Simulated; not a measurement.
# SnTe: from the start to rest

Wanted: the geometry at rest of SnTe (a structure type of another compound, with these elements put in), relaxing cell and atoms, and its electronic structure there.

All numbers below are computed with an electronic-structure code (DFT, r2SCAN, no spin polarisation, plane waves, PAW).

**Experimental background.**

“Experimental search for the origin of low-energy modes in topological materials”, 2017, arxiv:1709.04000 reports, for a bulk crystal of SnTe: lattice constant a 6.3129 ± 0.0003 Å.

How close the calculation comes is told below.

### 1 The cell

It takes space group Fm-3m (No. 225, cubic). Conventional cell: a = 6.392 Å, b = 6.392 Å, c = 6.392 Å, α = 90.00°, β = 90.00°, γ = 90.00°. Around Sn (site symmetry m-3m) lie 6 Te at 3.20 Å. Te (site symmetry m-3m) is surrounded by 6 Sn at 3.20 Å.

As a file:

```
Sn Te
1.0
     0.00000    3.19597    3.19597
     3.19597    0.00000    3.19597
     3.19597    3.19597    0.00000
Sn Te
1 1
Direct
  0.00000 0.00000 0.00000
  0.50000 0.50000 0.50000
```

It starts from an earlier solution of the starting cell (checkpoint.read).

### 2 The walk to rest

The input, input.yaml:

```yaml
crystal:
  lattice:
    - [0.0, 3.195966, 3.195966]
    - [3.195966, 0.0, 3.195966]
    - [3.195966, 3.195966, 0.0]
  atoms:
    - { symbol: Sn, position: [0.0, 0.0, 0.0] }
    - { symbol: Te, position: [0.5, 0.5, 0.5] }
  symmetry: { tolerance: 0.0003 }
kpoints:
  mp_grid: { grid: [8, 8, 8], shift: [0, 0, 0] }
magnetization:
  spin_polarized: false
scf:
  occupations: { method: fermi_dirac }
  lower_state_search: "off"
hamiltonian:
  pseudopotentials: { kind: paw }
  xc: r2scan
basis:
  ecutwfc: 500
  fft_grid_basis: typed
relax:
  max_steps: 40
  cell: { p_target: 0.0 }
output:
  forces: true
  stress: true
  eigenvalues: true
  bader: true
  populations: true
  elf: true
  write_potential: true
  volumetric_format: npy
  dos:
    e_range: [-12, 8]
    de: 0.05
    projected: { site_lists: { Sn: [Sn], Te: [Te] } }
  write_density: true
checkpoint:
  read: saved_state
```

Command:

```console
$ dft run input.yaml --threads 2 --pin off --max-ram 3584MiB --backend cpu --events-out ev --progress --plain --runs-dir out
```

What it wrote:

```text
Warning: RAYON_NUM_THREADS=2 ignored (pool sized by the plan → 2); use --threads N
Engine: dft, aarch64-unknown-linux-gnu
Pseudopotentials: kind: paw
Pseudopotential: Sn, paw, valence charge 14, recommended cutoff 500 eV (meta_gga), Sn.paw
Pseudopotential: Te, paw, valence charge 16, recommended cutoff 500 eV (meta_gga), Te.paw
Functional definition: r2SCAN
  parameter k0 = 0.174
  parameter k1 = 0.065
  parameter a1 = 4.9479
  exchange = r2scan_x(k0 = k0, k1 = k1, a1 = a1)
  correlation = r2scan_c
Crystal: 2 atoms, lattice volume = 65.288 Å³
Basis set: ecut = 500 eV, 1639 PW (Γ), exchange–correlation on 144×144×144 points (64 copies of the dense FFT grid, shifted against one another)
Bands: 19, of which v1, the nominal top of the filled ones, is band 15 counted from 1 (14 counted from 0)
Symmetry: 48 space group operations
Space group: Fm-3m (ITA 225), of the structure as read, at distance tolerance 1.2e-3 Å
k-points: 29 of 512
Non-local potential: Sn, projectors of the file, l = 0: 2, l = 1: 2, l = 2: 2, l = 3: 2
Non-local potential: Te, projectors of the file, l = 0: 2, l = 1: 2, l = 2: 2, l = 3: 2
PAW form: soft (Blöchl's): semilocal exchange-correlation on the pseudo side does not see the compensation charge
PAW frozen core: Sn, regenerated for the run's functional (the file was generated under x = pbe(κ = 0.804, μ = 0.2195149727645171), c = pbe(β = 0.06672455060314922))
PAW frozen core: Te, regenerated for the run's functional (the file was generated under x = pbe(κ = 0.804, μ = 0.2195149727645171), c = pbe(β = 0.06672455060314922))
PAW one-centre angular grid: Sn, 590 points (default); XC on 249 of its mesh's 2787 points in the sphere
PAW one-centre angular grid: Te, 590 points (default); XC on 160 Gauss nodes
Initial density: read from a saved state, or passed on in memory by an earlier SCF of this step, an earlier step, the calling program or the single point that the run made first
Initial wavefunctions: pseudopotential atomic-orbital guess
Functional: x = r2scan, c = r2scan; τ floored in thin density (d = 2e-4 eV/Å³)
iter 1 solved again at ethr=5.31e-7 eV; its pass at ethr=3.10e-3 eV (dr2=1.59e-4 eV) is discarded
SCF iter   1: F=-13033.985370 eV  HF=-13033.985317 eV  |F-HF|=5.29e-5  |Δ(HF+E_count)|=         —  Δρ=3.89e-4  dr2=1.03e-4  dr2_τ=1.71e-5  ethr=5.31e-7  ⟨swp⟩=3.0  Hψ=4525  notcnv=0
preconditioner: auto → Kerker (q_TF=auto, 2.397 Å⁻¹)  [metal: Δε(μ)=0.162 eV  Ē_g=8.949 eV  σ=0.100 eV  W_gap=0.38  n_scr=14 (ndim 8)  ℏωp=14.5 eV  f_vac=0.013  D(μ)=0.10/eV (n_scr^D=0)]
SCF iter   2: F=-13033.985383 eV  HF=-13033.985366 eV  |F-HF|=1.64e-5  |Δ(HF+E_count)|=   4.90e-5  Δρ=2.56e-4  dr2=5.09e-5  dr2_τ=5.62e-7  ethr=3.44e-7  ⟨swp⟩=2.0  Hψ=759  notcnv=0
SCF iter   3: F=-13033.985392 eV  HF=-13033.985391 eV  |F-HF|=8.24e-7  |Δ(HF+E_count)|=   2.47e-5  Δρ=4.51e-5  dr2=2.21e-6  dr2_τ=2.93e-8  ethr=1.70e-7  ⟨swp⟩=2.0  Hψ=697  notcnv=0
SCF iter   4: F=-13033.985392 eV  HF=-13033.985392 eV  |F-HF|=1.73e-7  |Δ(HF+E_count)|=   9.02e-7  Δρ=1.95e-5  dr2=3.33e-7  dr2_τ=3.80e-9  ethr=7.38e-9  ⟨swp⟩=2.0  Hψ=697  notcnv=0
SCF iter   5: F=-13033.985392 eV  HF=-13033.985392 eV  |F-HF|=9.45e-9  |Δ(HF+E_count)|=   2.44e-7  Δρ=4.32e-6  dr2=1.66e-8  dr2_τ=4.10e-10  ethr=3.33e-10  ⟨swp⟩=10.2  Hψ=4098  notcnv=0
SCF 1 converged in 5 iterations: F = -13033.985392 eV  dr2 = 1.66e-8
relax step   1: F+E_penalty+E_count = -13033.98539198 eV  Δ(F+E_penalty+E_count) = +0.000e0 eV  max|allowed force component| = 1.476e-29 eV/Å  Δτ_max = 0.0000 Å  P = -0.415 GPa  Ω = 65.288 Å³  (5 SCF iters, dr2 threshold 1.00e-7 eV, accepted)
Crystal: 2 atoms, lattice volume = 64.491 Å³
Initial density: handed on by an earlier stage of this run
Initial wavefunctions: those handed on with the density
iter 1 solved again at ethr=1.38e-6 eV; its pass at ethr=3.10e-3 eV (dr2=4.15e-4 eV) is discarded
SCF iter   1: F=-13033.985883 eV  HF=-13033.984198 eV  |F-HF|=1.68e-3  |Δ(HF+E_count)|=         —  Δρ=4.77e-4  dr2=3.68e-4  dr2_τ=6.06e-4  ethr=1.38e-6  ⟨swp⟩=2.6  Hψ=3561  notcnv=0
preconditioner: auto → Kerker (q_TF=auto, 2.402 Å⁻¹)  [metal: Δε(μ)=0.117 eV  Ē_g=9.011 eV  σ=0.100 eV  W_gap=0.27  n_scr=14 (ndim 8)  ℏωp=14.6 eV  f_vac=0.012  D(μ)=0.12/eV (n_scr^D=0)]
SCF iter   2: F=-13033.986189 eV  HF=-13033.986200 eV  |F-HF|=1.10e-5  |Δ(HF+E_count)|=   2.00e-3  Δρ=1.85e-4  dr2=4.35e-5  dr2_τ=1.07e-6  ethr=1.23e-6  ⟨swp⟩=2.2  Hψ=912  notcnv=0
SCF iter   3: F=-13033.986198 eV  HF=-13033.986202 eV  |F-HF|=4.00e-6  |Δ(HF+E_count)|=   1.88e-6  Δρ=1.07e-4  dr2=1.57e-5  dr2_τ=8.88e-8  ethr=1.45e-7  ⟨swp⟩=1.0  Hψ=552  notcnv=0
SCF iter   4: F=-13033.986201 eV  HF=-13033.986201 eV  |F-HF|=1.72e-7  |Δ(HF+E_count)|=   8.73e-7  Δρ=2.45e-5  dr2=7.53e-7  dr2_τ=5.17e-9  ethr=5.25e-8  ⟨swp⟩=2.1  Hψ=682  notcnv=0
SCF iter   5: F=-13033.986201 eV  HF=-13033.986201 eV  |F-HF|=4.02e-8  |Δ(HF+E_count)|=   9.32e-8  Δρ=7.38e-6  dr2=7.54e-8  dr2_τ=1.54e-9  ethr=6.67e-10  ⟨swp⟩=11.1  Hψ=4203  notcnv=0
SCF 2 converged in 5 iterations: F = -13033.986201 eV  dr2 = 7.54e-8
relax step   2: F+E_penalty+E_count = -13033.98620075 eV  Δ(F+E_penalty+E_count) = -8.088e-4 eV  max|allowed force component| = 4.023e-29 eV/Å  Δτ_max = 0.0000 Å  P = +0.118 GPa  Ω = 64.491 Å³  energy of the carried Pulay correction = +5.558e-5 eV  (5 SCF iters, dr2 threshold 2.00e-7 eV, accepted)
Crystal: 2 atoms, lattice volume = 64.666 Å³
iter 1 solved again at ethr=8.11e-8 eV; its pass at ethr=3.10e-3 eV (dr2=2.43e-5 eV) is discarded
SCF iter   1: F=-13033.986234 eV  HF=-13033.986153 eV  |F-HF|=8.18e-5  |Δ(HF+E_count)|=         —  Δρ=1.11e-4  dr2=2.02e-5  dr2_τ=2.97e-5  ethr=8.11e-8  ⟨swp⟩=2.6  Hψ=3319  notcnv=0
preconditioner: auto → Kerker (q_TF=auto, 2.400 Å⁻¹)  [metal: Δε(μ)=0.137 eV  Ē_g=8.994 eV  σ=0.100 eV  W_gap=0.32  n_scr=14 (ndim 8)  ℏωp=14.6 eV  f_vac=0.014  D(μ)=0.11/eV (n_scr^D=0)]
SCF iter   2: F=-13033.986250 eV  HF=-13033.986251 eV  |F-HF|=7.51e-7  |Δ(HF+E_count)|=   9.86e-5  Δρ=4.20e-5  dr2=2.26e-6  dr2_τ=5.38e-8  ethr=6.73e-8  ⟨swp⟩=2.7  Hψ=862  notcnv=0
SCF iter   3: F=-13033.986251 eV  HF=-13033.986251 eV  |F-HF|=2.37e-7  |Δ(HF+E_count)|=   1.17e-7  Δρ=2.35e-5  dr2=7.67e-7  dr2_τ=4.07e-9  ethr=7.54e-9  ⟨swp⟩=1.0  Hψ=551  notcnv=0
SCF iter   4: F=-13033.986251 eV  HF=-13033.986251 eV  |F-HF|=8.30e-9  |Δ(HF+E_count)|=   6.85e-8  Δρ=5.69e-6  dr2=4.17e-8  dr2_τ=2.81e-10  ethr=2.56e-9  ⟨swp⟩=2.1  Hψ=679  notcnv=0
SCF iter   5: F=-13033.986251 eV  HF=-13033.986251 eV  |F-HF|=2.72e-9  |Δ(HF+E_count)|=   2.01e-9  Δρ=2.02e-6  dr2=5.68e-9  dr2_τ=1.14e-10  ethr=1.16e-10  ⟨swp⟩=9.0  Hψ=3597  notcnv=0
SCF 3 converged in 5 iterations: F = -13033.986251 eV  dr2 = 5.68e-9
relax step   3: F+E_penalty+E_count = -13033.98625103 eV  Δ(F+E_penalty+E_count) = -5.028e-5 eV  max|allowed force component| = 8.020e-30 eV/Å  Δτ_max = 0.0000 Å  P = -0.002 GPa  Ω = 64.666 Å³  energy of the carried Pulay correction = +4.333e-5 eV  (5 SCF iters, dr2 threshold 3.47e-8 eV, accepted)
Initial wavefunctions: pseudopotential atomic-orbital guess (no wavefunctions were taken with the density)
iter 1 solved again at ethr=1.67e-7 eV; its pass at ethr=3.10e-3 eV (dr2=5.02e-5 eV) is discarded
SCF iter   1: F=-13033.986209 eV  HF=-13033.986209 eV  |F-HF|=9.09e-9  |Δ(HF+E_count)|=         —  Δρ=5.05e-6  dr2=8.43e-9  dr2_τ=1.33e-8  ethr=1.67e-7  ⟨swp⟩=3.1  Hψ=4585  notcnv=0
eigensolver tolerance schedule: the retry pair's looser diagonalisation over-reported the residual by 5962.57 of it (diagonalisation noise at 0.48 of the residual, at the tolerance the schedule requests for it); recorded, not acted on — ethr = c·dr2/N_el stays at c = 1.0e-1
preconditioner: auto → Kerker (q_TF=auto, 2.400 Å⁻¹)  [metal: Δε(μ)=0.135 eV  Ē_g=8.994 eV  σ=0.100 eV  W_gap=0.31  n_scr=14 (ndim 8)  ℏωp=14.6 eV  f_vac=0.014  D(μ)=0.11/eV (n_scr^D=0)]
SCF iter   2: F=-13033.986207 eV  HF=-13033.986207 eV  |F-HF|=5.64e-10  |Δ(HF+E_count)|=   2.18e-6  Δρ=2.75e-6  dr2=3.47e-9  dr2_τ=2.13e-10  ethr=2.81e-11  ⟨swp⟩=3.2  Hψ=1212  notcnv=0
SCF iter   3: F=-13033.986207 eV  HF=-13033.986207 eV  |F-HF|=4.55e-11  |Δ(HF+E_count)|=   1.44e-9  Δρ=5.48e-7  dr2=2.52e-10  dr2_τ=3.76e-11  ethr=1.16e-11  ⟨swp⟩=2.0  Hψ=697  notcnv=0
SCF iter   4: F=-13033.986207 eV  HF=-13033.986207 eV  |F-HF|=5.46e-12  |Δ(HF+E_count)|=  5.82e-11  Δρ=1.54e-7  dr2=2.40e-11  dr2_τ=1.12e-12  ethr=1.00e-12  ⟨swp⟩=2.3  Hψ=927  notcnv=0
SCF iter   5: F=-13033.986207 eV  HF=-13033.986207 eV  |F-HF|=0.00e0  |Δ(HF+E_count)|=  5.46e-12  Δρ=7.96e-8  dr2=6.66e-12  dr2_τ=8.07e-14  ethr=1.00e-12  ⟨swp⟩=6.3  Hψ=2444  notcnv=0
SCF 4 converged in 5 iterations: F = -13033.986207 eV  dr2 = 6.66e-12
relax step   4: F+E_penalty+E_count = -13033.98620663 eV  Δ(F+E_penalty+E_count) = +4.440e-5 eV  max|allowed force component| = 1.400e-29 eV/Å  Δτ_max = 0.0000 Å  P = -0.003 GPa  Ω = 64.666 Å³  stress off target by 2.96e-3 GPa  SCF on the basis re-selected at this cell (its energy is not comparable with the rows above)  (5 SCF iters)
basis re-selected at this cell: Δ(F+E_penalty+E_count) = +4.440e-5 eV, ΔP = -0.001 GPa vs the last step (what re-selecting the basis moved, of the pressure what is left beyond the Pulay correction that the steps carried, after the strain that the cell walked since its last selection, with what the two solves' SCF thresholds leave and, on support functions, any second-order correction that the steps lacked; it is no measure of the basis error at this ecutwfc). This SCF's stress stands 2.96e-3 GPa from its target on what of the cell is left free (relax.cell.stress_tol is 5.00e-2 GPa) and its largest allowed force component is 1.40e-29 eV/Å (relax.f_tol is 1.00e-2 eV/Å): within both
SCF converged after 5 iterations
Free energy (F): -13033.986207 eV
Harris-Foulkes:  -13033.986207 eV  (|F-HF|=0.00e0)
Internal energy: -13033.981749 eV  (E = F + TS)
E sigma→0 (E₀):  -13033.983978 eV
Entropy (-TS):   -0.004458 eV (-2.229 meV/atom)
Fermi energy:    9.277685 eV
--- Per-component energies (eV) ---
  E_band       = -387.815436
  E_kinetic    = 364.786703
  E_local      = -2203.822471  (includes V_loc(G=0)·N_el)
  E_nonlocal   = -343.687588
  E_hartree    = 1373.876135
  E_xc         = -490.623791
  E_vxc        = -216.668003  (∫ρ·V_xc dr)
  E_paw        = -8842.115899  (= ΣΔE_a)
  E_vpaw       = -749.556176  (= ΣTr[D̂ρ^β])
  E_aug_tail   = -0.000036  (compensation charges beyond the density's cutoff)
  E_vtau       = 13.379825  (kinetic-family band-sum trace: ∫τ·v_τ [+ j·A + Jᵃ·Aᵃ] dr)
  E_ewald      = -2893.414978
  E_core_change = 1.020175  (= ΣΔE_core)
  E_smearing   = -0.004458  (= −TS)
  E_closure    = 0.000000  (closes the sum)
  Σ components = -13033.986207   (vs F -13033.986207, Δ=0.00e0)
--- Forces (eV/Å), atoms counted from 1 ---
  atom   1  Sn    -0.00000000     0.00000000    -0.00000000
  atom   2  Te     0.00000000     0.00000000     0.00000000
  max |Σ_I F_I| component: 2.67e-29 eV/Å
--- Stress (GPa, compression-positive) ---
       -0.002956      -0.000000      -0.000000
       -0.000000      -0.002956      -0.000000
       -0.000000      -0.000000      -0.002956
  P = ⅓ Tr σ = -0.0030 GPa (-0.030 kbar)
--- Band table (eV; the first three rows and the last of 29) ---
  k-point 0: bands = ["-28.7744", "-28.7744", "-28.7691", "-28.7691", "-28.7691", "-13.5687", "-13.5687", "-13.5658", "-13.5658", "-13.5658", "-4.0030", "4.3728", "6.8511", "6.8511", "6.8511", "12.6071", "12.6071", "12.6071", "14.2936"]
  k-point 1: bands = ["-28.7744", "-28.7744", "-28.7690", "-28.7690", "-28.7690", "-13.5695", "-13.5695", "-13.5656", "-13.5650", "-13.5650", "-3.8707", "3.6236", "6.8786", "6.8786", "7.4038", "11.9212", "11.9212", "11.9963", "14.2370"]
  k-point 2: bands = ["-28.7743", "-28.7743", "-28.7689", "-28.7687", "-28.7687", "-13.5717", "-13.5717", "-13.5651", "-13.5628", "-13.5628", "-3.4994", "2.3065", "6.9716", "6.9716", "8.1797", "10.8013", "10.8013", "10.9452", "14.6660"]
  k-point 28: bands = ["-28.7746", "-28.7740", "-28.7686", "-28.7686", "-28.7679", "-13.5810", "-13.5697", "-13.5629", "-13.5629", "-13.5563", "-2.3430", "1.5936", "4.2445", "4.2445", "8.2168", "10.0876", "14.0617", "14.0617", "15.4331"]
--- Relaxed structure (3 steps of the walk, 3 accepted, 1 SCFs on fresh bases) ---
  F+E_penalty+E_count = -13033.98620663 eV   max|allowed force component| = 1.400e-29 eV/Å   (the final SCF, on the basis selected at the relaxed cell)
  cell:  # Å, volume = 64.6662 Å³
    - [2.549394759280152e-35, 3.1857793957382876, 3.1857793957382876]
    - [3.1857793957382876, 1.299336955816699e-33, 3.1857793957382876]
    - [3.1857793957382876, 3.1857793957382876, 5.09537203289559e-34]
  atoms:
    - { symbol: Sn, position: [6.277216421248873e-37, -7.846520526332728e-37, -7.846520526515418e-37] }
    - { symbol: Te, position: [0.5, 0.5, 0.5] }
--- Löwdin populations: 2 sites ---
  site symbol       q [e]
     0     Sn     13.8142
     1     Te     16.1220
  spilling = 0.002127 (of n_electrons = 30.000000)
--- Bader charges: 2 sites ---
  site symbol  charge [e]  shift [e]
     0     Sn      0.6978     0.0000
     1     Te     -0.6978     0.0000
  estimated error of the sums over rays = 2.2e-4 e
```

It took 18 s on 2 threads of Arm Neoverse V1, shared host; peak memory 0.59 GiB.

The steps of the relaxation:

```
step  energy from step 1 (eV/cell)  largest force component (eV/Å)  pressure (GPa)  volume (Å³)
   1                        0.0000                          0.0000           -0.41        65.29
   2                       -0.0008                          0.0000            0.12        64.49
   3                       -0.0009                          0.0000            0.00        64.67
   4                       -0.0008                          0.0000            0.00        64.67
```

Step 1 is the start. Step 4 repeats the geometry before on a plane-wave basis chosen anew for that cell, so the energy can jump there without any move; the table keeps such jumps.

| input's cell | before | after | change |
| --- | --- | --- | --- |
| a (Å) | 4.520 | 4.505 | -0.3 % |
| b (Å) | 4.520 | 4.505 | -0.3 % |
| c (Å) | 4.520 | 4.505 | -0.3 % |
| volume (Å³/atom) | 32.64 | 32.33 | -1.0 % |

### 3 Density of states

Counts of states in windows (eV from the Fermi level; tetrahedra), total and projected:

```
from    to  total  Sn s  Sn p  Te p
-9.0  -8.0   0.46  0.30  0.01  0.14
-8.0  -7.0   1.27  0.85  0.02  0.30
-7.0  -6.0   0.22  0.13  0.00  0.05
-6.0  -5.0   0.27  0.03  0.09  0.12
-5.0  -4.0   1.00  0.03  0.37  0.58
-4.0  -3.0   1.70  0.04  0.52  1.11
-3.0  -2.0   1.66  0.08  0.34  1.20
-2.0  -1.0   1.19  0.23  0.24  0.68
-1.0   0.0   0.23  0.06  0.04  0.13
 0.0   1.0   0.71  0.01  0.56  0.07
 1.0   2.0   1.44  0.02  1.03  0.24
 2.0   3.0   1.50  0.03  0.80  0.35
```

On the mesh the valence top lies at -0.03 eV and the conduction bottom at 0.10 eV on this scale.

### 4 Atomic charges

By element, from the tables in the log (a charge is positive for electrons lost): Löwdin charges also hold the electrons that the projection spills.

```
element  atoms  Bader charge (e)  Bader volume (Å³)  Löwdin charge (e)
     Sn      1             +0.70               26.3              +0.18
     Te      1             -0.70               38.4              -0.12
```

### 5 Fields in real space

Maps in the plane spanned by b and c at height 0.000 along a (axes of the input's cell), one cell: b runs left to right (14 points from zero), c bottom to top (14 points), 60° apart. These are the smooth PAW fields, not the true ones near the nuclei.

Valence density. Ten steps from '0' (0.05 e/Å³) to '9' (16.50 e/Å³), finer at the low end (step k begins (100^(k/10) - 1)/99 of the way up):
```
88741000000147
67642000000024
34431000000001
11211000000000
00000000000000
00000000000000
00000000000000
00000000000000
00000000000000
10000000001121
31000000001344
64200000002467
87410000001478
98631000001368
```

ELF. Values, 14 rows by 14 columns:
```
0.01 0.01 0.12 0.34 0.32 0.27 0.12 0.07 0.07 0.12 0.27 0.32 0.34 0.12
0.20 0.12 0.20 0.34 0.33 0.30 0.17 0.12 0.11 0.12 0.17 0.30 0.33 0.34
0.35 0.34 0.34 0.35 0.32 0.30 0.19 0.16 0.18 0.18 0.16 0.19 0.30 0.32
0.32 0.32 0.33 0.32 0.32 0.27 0.17 0.16 0.21 0.25 0.21 0.16 0.17 0.27
0.18 0.27 0.30 0.30 0.27 0.18 0.12 0.12 0.18 0.25 0.25 0.18 0.12 0.12
0.07 0.12 0.17 0.19 0.17 0.12 0.07 0.07 0.11 0.18 0.21 0.18 0.11 0.07
0.05 0.07 0.12 0.16 0.16 0.12 0.07 0.05 0.07 0.12 0.16 0.16 0.12 0.07
0.07 0.07 0.11 0.18 0.21 0.18 0.11 0.07 0.07 0.12 0.17 0.19 0.17 0.12
0.18 0.12 0.12 0.18 0.25 0.25 0.18 0.12 0.12 0.18 0.27 0.30 0.30 0.27
0.32 0.27 0.17 0.16 0.21 0.25 0.21 0.16 0.17 0.27 0.32 0.32 0.33 0.32
0.35 0.32 0.30 0.19 0.16 0.18 0.18 0.16 0.19 0.30 0.32 0.35 0.34 0.34
0.20 0.34 0.33 0.30 0.17 0.12 0.11 0.12 0.17 0.30 0.33 0.34 0.20 0.12
0.01 0.12 0.34 0.32 0.27 0.12 0.07 0.07 0.12 0.27 0.32 0.34 0.12 0.01
0.01 0.01 0.20 0.35 0.32 0.18 0.07 0.05 0.07 0.18 0.32 0.35 0.20 0.01
```

Atoms within 0.2 Å of the plane, in fractions of b and c: Sn at (1.00, 1.00).

### 6 Outcome

| quantity | value |
| --- | --- |
| moves | 2 |
| energy gained | 0.4 meV/atom |
| largest move | 0.00 Å |
| space group (0.01 Å), before / after | Fm-3m / Fm-3m |
| cell | a = 4.505 Å, b = 4.505 Å, c = 4.505 Å, α = 60.00°, β = 60.00°, γ = 60.00° |
| volume | 32.33 Å³/atom (-1.0 %) |
| pressure at the end | 0.00 GPa |
| formation energy (elements from separate runs) | -0.26 eV/atom |
| gap (mesh) | 0.13 eV, direct |
| Bader charges | Sn +0.70, Te -0.70 e |

What this shows: The volume shrank by 1.0 %, and the atoms end where they began within the cell. With 48 symmetry operations imposed, the end may be a saddle point towards distortions that break them. It is gapped: 0.13 eV, direct at the points sampled; within 0.7 eV of the edges the states project mainly on Te p (54 %), Sn s (26 %) and Sn p (14 %) below and Sn p (81 %) above. Spin-orbit coupling is left out, and with elements this heavy it can move the gap by tenths of an eV. Sn loses most charge (+0.70 e on average) and Te gains most (-0.70 e). Set against separate runs on the elements (alpha-Sn (diamond), Te trigonal tellurium), it forms at -0.26 eV per atom, so it is bound against them, though other compounds may compete.

Measured lattice constant a of SnTe: 6.3129 Å (“Experimental search for the origin of low-energy modes in topological materials”, 2017, arxiv:1709.04000). This calculation gives 6.372 Å (+0.9 %). 3 values of this kind are on record in papers (6.3129 to 6.327 Å); this one was drawn at random among those near their median, those with a stated uncertainty first. The calculation has no thermal expansion or zero-point motion, which count for tenths of a per cent.

Limits of this run: a band edge lies within two smearing widths of the Fermi level; the gap is not wide against the smearing.
